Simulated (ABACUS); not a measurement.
# Cu3N under changes of volume

One of the cells (13.794 Å³/atom); the others are scaled copies at fixed shape and fractional positions:

```
CELL_PARAMETERS angstrom
3.80700 0.00000 0.00000
0.00000 3.80700 0.00000
0.00000 0.00000 3.80700
ATOMIC_POSITIONS crystal
Cu 0.00000 0.00000 0.50000
Cu 0.00000 0.50000 0.00000
Cu 0.50000 0.00000 0.00000
N 0.00000 0.00000 0.00000
```

| Item | Value |
| --- | --- |
| Program | ABACUS 3.10.1 |
| Functional | PBEsol |
| Potentials or basis | PseudoDojo NC SR 0.4.1 PBEsol standard |
| Cutoff | 1252 eV |
| Density cutoff | 5007 eV |
| Basis | plane waves |
| k mesh | 7 × 7 × 7 |
| Occupations | fermi-dirac, width 0.05 eV |
| Spin | no spin polarisation |

```csv
volume (Å³/atom),energy over the lowest point (meV/atom),pressure (GPa),gap on the mesh (eV)
12.966,4.53,4.2,0.84
13.242,0.00,1.1,0.88
13.518,0.53,-1.7,0.91
13.794,5.54,-4.1,0.94
14.070,?,?,?
14.346,27.07,-8.2,1.00
14.622,42.75,-10.0,1.02
```

Q: What does the run at 14.070 Å³/atom give?

A: Energy over the lowest point 14.54 meV/atom; pressure -6.3 GPa; gap on the mesh 0.97 eV.

Worked out: A Birch-Murnaghan fit of order 3 (a polynomial in V^(-2/3)) to the other rows has its minimum at 13.35 Å³/atom with B0 = V·E''(V) = 135 GPa and B' = 4.7. It gives 14.54 meV/atom at 14.070 Å³/atom, against the run's 14.54, and -dE/dV = -6.3 GPa, against -6.3. 

Energies are extrapolated to zero smearing.

Caveats: an odd mesh through Γ misses points on the zone boundary, where band edges often lie.

Timing: 7 timed runs behind this (PBEsol equation of state; inputs of 4 atoms) needed 30 to 40 s of wall time each (median 36 s), on 4 MPI ranks of Intel Xeon Platinum 8259CL (Skylake/Cascade Lake). Launch command: `OMP_NUM_THREADS=1 mpirun -np 4 abacus > log`. The hosts were shared with other jobs.
